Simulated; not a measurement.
The cell is COD entry 1527195, as deposited and not checked against the literature; nothing was relaxed.

YTl: DFT, PBE, all-electron LAPW, scalar-relativistic.

```yaml
crystal:
  lattice:
    - [3.751, 0.0, 0.0]
    - [0.0, 3.751, 0.0]
    - [0.0, 0.0, 3.751]
  atoms:
    - { symbol: "Y", position: [0.5, 0.5, 0.5] }
    - { symbol: Tl, position: [0.0, 0.0, 0.0] }
kpoints:
  mp_grid: { grid: [11, 11, 11] }
  band_path:
    path:
      - [0.0, 0.0, 0.0]
      - [0.0, 0.5, 0.0]
      - [0.5, 0.5, 0.0]
      - [0.0, 0.0, 0.0]
      - [0.5, 0.5, 0.5]
      - [0.0, 0.5, 0.0]
      - [0.5, 0.5, 0.5]
      - [0.5, 0.5, 0.0]
    npoints: 8
scf:
  occupations: { method: fermi_dirac, width: 0.08 }
hamiltonian:
  xc: pbe
  pseudopotentials: { kind: all_electron, lapw: { basis_error: 0.00025 } }
output:
  forces: true
  stress: true
  eigenvalues: true
  populations: true
  dos: { projected: true, de: 0.2, e_range: [-14, 8] }
```

Output:

```
Y: projections on atomic orbitals take those of the free atom 1s2 2s2 2p6 3s2 3p6 3d10 4s2 4p6 4d1 5s2, of charge +0.00 (hamiltonian.pseudopotentials.projection_atoms)
Tl: projections on atomic orbitals take those of the free atom 1s2 2s2 2p6 3s2 3p6 3d10 4s2 4p6 4d10 4f14 5s2 5p6 5d10 6s2 6p1, of charge +0.00 (hamiltonian.pseudopotentials.projection_atoms)
LAPW: plane waves up to 7.237 Å⁻¹, error target 2.5e-4 eV per atom; small_component_spin mean_spin; Y in spheres of 1.565 Å, 27 of its electrons in bands, Dirac shells []; Tl in spheres of 1.683 Å, 35 of its electrons in bands, Dirac shells []
Engine: dft
Pseudopotentials: kind: all_electron
Pseudopotential: Y, LAPW, valence charge 27, Koelling and Harmon's equation, gaussian nucleus
Pseudopotential: Tl, LAPW, valence charge 35, Koelling and Harmon's equation, gaussian nucleus
Functional definition: PBE
  parameter kappa = 0.804
  parameter beta = 0.06672455060314922
  exchange = pbe_x(kappa = kappa, mu = beta*pi^2/3)
  correlation = pbe_c(beta = beta)
Crystal: 2 atoms, lattice volume = 52.777 Å³
Basis set: ecut = 199.54584328934192 eV, 341 PW (Γ), exchange–correlation at level 2
Bands: 38, of which v1, the nominal top of the filled ones, is band 31 counted from 1 (30 counted from 0)
Symmetry: 48 space group operations
Space group: Pm-3m (ITA 221), of the structure as read, at distance tolerance 3.8e-5 Å
k-points: 56 of 1331
Non-local potential: Y, projectors of the file, none
Non-local potential: Tl, projectors of the file, none
Initial density: superposition of atomic densities (chi_scale 0.1, normalization cell, long waves kept (reshape's long-wave potential 0.00 eV rms))
Initial wavefunctions: plane waves of lowest kinetic energy (no species holds an atomic orbital)
Functional: x = pbe(κ = 0.804, μ = 0.2195149727645171), c = pbe(β = 0.06672455060314922)
iter 1 solved again at ethr=6.76e-5 eV; its pass at ethr=1.00e-1 eV (dr2=4.19e-2 eV) is discarded
SCF iter   1: F=—  HF=-642896.443196 eV  |F-HF|=—  |Δ(HF+E_count)|=         —  Δρ=8.30e-3  dr2=4.21e-2  ethr=6.76e-5  ⟨swp⟩=3.1  Hψ=13254  notcnv=0
preconditioner: auto → Kerker (q_TF=auto, 2.803 Å⁻¹)  [metal: Δε(μ)=0.056 eV  Ē_g=16.006 eV  σ=0.080 eV  W_gap=0.17  n_scr=18 (ndim 8)  ℏωp=24.0 eV  f_vac=0.000  D(μ)=1.24/eV (n_scr^D=6)]
SCF iter   2: F=—  HF=-642896.321213 eV  |F-HF|=—  |Δ(HF+E_count)|=   1.22e-1  Δρ=7.57e-3  dr2=7.24e-2  ethr=6.76e-5  ⟨swp⟩=2.8  Hψ=6563  notcnv=0
SCF iter   3: F=—  HF=-642896.302600 eV  |F-HF|=—  |Δ(HF+E_count)|=   1.86e-2  Δρ=5.47e-3  dr2=3.82e-2  ethr=6.76e-5  ⟨swp⟩=2.0  Hψ=6427  notcnv=0
SCF iter   4: F=—  HF=-642896.299839 eV  |F-HF|=—  |Δ(HF+E_count)|=   2.76e-3  Δρ=3.02e-3  dr2=1.36e-2  ethr=6.16e-5  ⟨swp⟩=2.0  Hψ=5911  notcnv=0
iter 5 solved again at ethr=1.98e-6 eV; its pass at ethr=2.19e-5 eV (dr2=1.23e-3 eV) is discarded
SCF iter   5: F=—  HF=-642896.298262 eV  |F-HF|=—  |Δ(HF+E_count)|=         —  Δρ=9.34e-4  dr2=1.23e-3  ethr=1.98e-6  ⟨swp⟩=2.0  Hψ=10764  notcnv=0
the basis was enlarged: its passes take 236.1 KiB over the memory plan, 1 of 1 planned eigensolver slots
SCF iter   6: F=—  HF=-642896.297803 eV  |F-HF|=—  |Δ(HF+E_count)|=   4.59e-4  Δρ=3.13e-4  dr2=4.81e-5  ethr=1.98e-6  ⟨swp⟩=2.0  Hψ=6429  notcnv=0
SCF iter   7: F=—  HF=-642896.297807 eV  |F-HF|=—  |Δ(HF+E_count)|=   3.76e-6  Δρ=1.35e-4  dr2=1.98e-5  ethr=7.76e-8  ⟨swp⟩=2.0  Hψ=6428  notcnv=0
SCF iter   8: F=—  HF=-642896.297805 eV  |F-HF|=—  |Δ(HF+E_count)|=   2.19e-6  Δρ=5.12e-5  dr2=1.79e-6  ethr=3.19e-8  ⟨swp⟩=2.0  Hψ=6428  notcnv=0
SCF iter   9: F=—  HF=-642896.297804 eV  |F-HF|=—  |Δ(HF+E_count)|=   1.11e-6  Δρ=1.67e-5  dr2=2.05e-7  ethr=2.88e-9  ⟨swp⟩=2.0  Hψ=6428  notcnv=0
SCF iter  10: F=-642896.297804 eV  HF=-642896.297804 eV  |F-HF|=3.96e-8  |Δ(HF+E_count)|=   3.73e-8  Δρ=6.25e-6  dr2=3.09e-8  ethr=3.31e-10  ⟨swp⟩=2.0  Hψ=6428  notcnv=0
SCF 1 converged in 10 iterations: F = -642896.297804 eV  dr2 = 3.09e-8
NSCF: frozen V_eff on 57 k-points
SCF converged after 10 iterations
Free energy (F): -642896.297804 eV
Harris-Foulkes:  -642896.297804 eV  (|F-HF|=3.96e-8)
Internal energy: -642896.270435 eV  (E = F + TS)
E sigma→0 (E₀):  -642896.284119 eV
Entropy (-TS):   -0.027369 eV (-13.685 meV/atom)
Fermi energy:    15.882150 eV
--- Per-component energies (eV) ---
  E_band       = -4753.177060
  E_kinetic    = 727545.680710
  E_xc         = -13343.837281
  E_electrostatic = -1357098.113863  (all electrons and nuclei)
  E_smearing   = -0.027369  (= −TS)
  E_closure    = 0.000000  (closes the sum)
  E_atoms      = -642888.733758  (free atoms, spherical and without spin; not in F)
  Σ components = -642896.297804   (vs F -642896.297804, Δ=0.00e0)
  Basis errors (estimates in eV, not in F): energy 5.6e-5 per atom: plane waves 4.5e-5 (2.3e-5 summed), levels above the bands 5.3e-44, relativity 8.7e-9, radial functions 1.1e-5, core shells 8.2e-8; eigenvalues (radial functions only) 5.4e-7; not estimated: angular momenta, meshes, grids; target (lapw.basis_error) 2.5e-4; muffin-tin radii Y 1.565 Å, Tl 1.683 Å
--- Forces (eV/Å), atoms counted from 1 ---
  atom   1  Y     -0.00000000     0.00000000    -0.00000000
  atom   2  Tl    -0.00000000     0.00000000     0.00000000
  max |Σ_I F_I| component: 8.87e-30 eV/Å
--- Stress (GPa, compression-positive) ---
        2.412001      -0.000000       0.000000
       -0.000000       2.412001       0.000000
        0.000000       0.000000       2.412001
  P = ⅓ Tr σ = 2.4120 GPa (24.120 kbar)
--- Band table (eV; the first three rows and the last of 56) ---
  k-point 0: bands = ["-265.6174", "-265.6174", "-265.6174", "-130.2250", "-130.2250", "-130.2250", "-130.2225", "-130.2225", "-110.9252", "-94.2458", "-94.2382", "-94.2382", "-94.2382", "-94.2321", "-94.2321", "-94.2321", "-56.1414", "-56.1414", "-56.1414", "-27.1776", "-7.1028", "-7.1028", "-7.1028", "4.1164", "4.1164", "4.3618", "4.3618", "4.3618", "6.8409", "15.7260", "15.7260", "18.9649", "18.9649", "18.9649", "19.3821", "19.3821", "19.3821", "21.4990"]
  k-point 1: bands = ["-265.6174", "-265.6174", "-265.6174", "-130.2250", "-130.2250", "-130.2250", "-130.2225", "-130.2225", "-110.9252", "-94.2458", "-94.2382", "-94.2382", "-94.2382", "-94.2321", "-94.2321", "-94.2321", "-56.1415", "-56.1414", "-56.1414", "-27.1765", "-7.1213", "-7.1017", "-7.1017", "4.1198", "4.1389", "4.3574", "4.3574", "4.3635", "6.9455", "15.6031", "15.7360", "18.3287", "18.3287", "18.4603", "19.3732", "20.1094", "20.1094", "22.1868"]
  k-point 2: bands = ["-265.6174", "-265.6174", "-265.6174", "-130.2250", "-130.2250", "-130.2250", "-130.2225", "-130.2225", "-110.9252", "-94.2458", "-94.2382", "-94.2382", "-94.2382", "-94.2321", "-94.2321", "-94.2321", "-56.1417", "-56.1414", "-56.1414", "-27.1737", "-7.1704", "-7.0986", "-7.0986", "4.1290", "4.1989", "4.3455", "4.3455", "4.3680", "7.2532", "14.9848", "15.7636", "17.6377", "17.6377", "18.1184", "19.3492", "21.0845", "21.0845", "23.2020"]
  k-point 55: bands = ["-265.6174", "-265.6174", "-265.6174", "-130.2250", "-130.2250", "-130.2250", "-130.2225", "-130.2225", "-110.9252", "-94.2458", "-94.2382", "-94.2382", "-94.2382", "-94.2321", "-94.2321", "-94.2321", "-56.1423", "-56.1423", "-56.1423", "-27.1404", "-7.2663", "-7.2663", "-7.2662", "4.2157", "4.2237", "4.2237", "4.5814", "4.5814", "11.2257", "13.4159", "13.4159", "13.8049", "19.5929", "19.5929", "19.6674", "21.0739", "21.0739", "23.2053"]
--- Löwdin populations: 2 sites ---
  site symbol       q [e]
     0      Y     38.4455
     1     Tl     81.5322
  spilling = 0.000185 (of n_electrons = 120.000000)
```

populations.tsv:

```
# site	symbol	l	j	q
# orbitals = lowdin
# n_electrons = 120.000000
# spilling = 0.000185
# projection_atom_Y: 1s2 2s2 2p6 3s2 3p6 3d10 4s2 4p6 4d1 5s2
# projection_atom_Tl: 1s2 2s2 2p6 3s2 3p6 3d10 4s2 4p6 4d10 4f14 5s2 5p6 5d10 6s2 6p1
0	Y	0_1S	-	1.999996
0	Y	0_2S	-	1.999809
0	Y	0_3S	-	1.996493
0	Y	0_4S	-	1.934116
0	Y	0_5S	-	0.410091
0	Y	1_2P	-	5.999999
0	Y	1_3P	-	5.999872
0	Y	1_4P	-	5.972101
0	Y	2_3D	-	9.999973
0	Y	2_4D	-	2.133096
1	Tl	0_1S	-	2.000000
1	Tl	0_2S	-	1.999987
1	Tl	0_3S	-	1.999834
1	Tl	0_4S	-	1.998438
1	Tl	0_5S	-	1.981593
1	Tl	0_6S	-	1.353351
1	Tl	1_2P	-	6.000000
1	Tl	1_3P	-	5.999998
1	Tl	1_4P	-	5.999874
1	Tl	1_5P	-	5.989062
1	Tl	1_6P	-	2.271636
1	Tl	2_3D	-	10.000000
1	Tl	2_4D	-	9.999993
1	Tl	2_5D	-	9.938486
1	Tl	3_4F	-	13.999996
```

The run behind this (2 atoms in its input) needed 32 s (wall time) on one thread (processor not recorded). The program was a development build.
